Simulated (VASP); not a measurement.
Write the native input for VASP 6.6.1 that does the following.

| Item | Value |
| --- | --- |
| Task | single point |
| Functional | PBEsol |
| Potentials or basis | VASP PAW PBE potentials, release 64 (Ta_pv, S) |
| Cutoff | 450 eV |
| k mesh | 8 × 8 × 2 |
| Occupations | gaussian, width 0.05 eV |
| Spin | collinear spin, ferromagnetic start |
| Starting moments | [1.0, 1.0, 0.0, 0.0, 0.0, 0.0] μB |
| Further INCAR settings | ALGO = Normal; EDIFF = 1e-06 |

The structure of TaS2 lies in POSCAR:

```
TaS2
1.0
    3.3140005200      0.0000000000      0.0000000000
   -1.6570002600      2.8700086400      0.0000000000
    0.0000000000      0.0000000000     12.0969990500
Ta S
2 4
Direct
    0.0000000000      0.0000000000      0.2500000000
    0.0000000000      0.0000000000      0.7500000000
    0.3333333333      0.6666666667      0.1212000000
    0.6666666667      0.3333333333      0.6212000000
    0.3333333333      0.6666666667      0.3788000000
    0.6666666667      0.3333333333      0.8788000000
```

These files were run (other wordings do the same):

INCAR

```
ALGO = Normal
EDIFF = 1E-6
ENCUT = 450
GGA = PS
ISIF = 2
ISMEAR = 0
ISPIN = 2
LASPH = T
LCHARG = F
LMAXMIX = 4
LORBIT = 11
LREAL = F
LWAVE = F
MAGMOM = 1 1 0 0 0 0
NELM = 150
PREC = Accurate
SIGMA = 0.05
```

KPOINTS

```
k-points
0
Gamma
  8 8 2
```

Potentials or basis: VASP PAW PBE potentials, release 64 (Ta_pv, S).

The run is started by

```bash
$ cat potpaw_PBE.64/Ta_pv/POTCAR potpaw_PBE.64/S/POTCAR > POTCAR
$ mpirun -np 1 vasp_std > vasp.out
```

Results of the run:

* Pressure: -1.4 GPa
* Largest force: 0.084 eV/Å
* Band gap on the k mesh: none (metal or under the smearing width)
* Net moment: 0.27 μB per cell
* Site moments: Ta +0.07; S +0.01 μB
* Valence electrons inside the program's atomic spheres: Ta 8.84; S 3.71

Caveat: the PAW data sets were made with another functional, which shifts forces and pressure a little; this functional lacks dispersion, which binds the layers, so the pressure and a relaxed spacing across them are unreliable.

It took 63 s on 1 thread of Intel(R) Xeon(R) 6975P-C (Granite Rapids) (shared host), peak memory 0.28 GiB.
